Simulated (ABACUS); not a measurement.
**K2S: equation of state with PBEsol**

Crystal: K2S.

```
CELL_PARAMETERS angstrom
0.00000 3.70694 3.70694
3.70694 0.00000 3.70694
3.70694 3.70694 0.00000
ATOMIC_POSITIONS crystal
K 0.25000 0.25000 0.25000
K 0.75000 0.75000 0.75000
S 0.00000 0.00000 0.00000
```

The cell is a database's computed one.

```
Program                                       : ABACUS 3.10.1
Task                                          : equation of state
Functional                                    : PBEsol
Potentials or basis                           : PseudoDojo NC SR 0.4.1 PBEsol standard
Cutoff                                        : 1007 eV
Density cutoff                                : 4027 eV
Basis                                         : plane waves
k mesh                                        : 6 × 6 × 6
Occupations                                   : fermi-dirac, width 0.05 eV
Spin                                          : no spin polarisation
Radial cutoff of the potentials (pseudo_rcut) : 7 bohr
SCF threshold on the density                  : 1e-08
Max SCF steps                                 : 100
Eigensolver                                   : dav
Mixing                                        : broyden
Mixing share                                  : 0.7
Symmetry key                                  : 1
Bands                                         : 16
```

```
Equilibrium volume                      : 32.89 Å³/atom
Bulk modulus                            : 20 GPa
Pressure derivative of the bulk modulus : 4.4
```

Energy against volume, from the lowest point:
```csv
volume (Å³/atom),energy (meV/atom)
31.921,1.73
32.601,0.00
33.280,0.11
33.959,1.88
34.638,5.11
35.317,9.66
35.997,15.38
```

All runs of the series together: 98 s on 4 threads of Intel(R) Xeon(R) Platinum 8488C (Sapphire Rapids) (shared host).
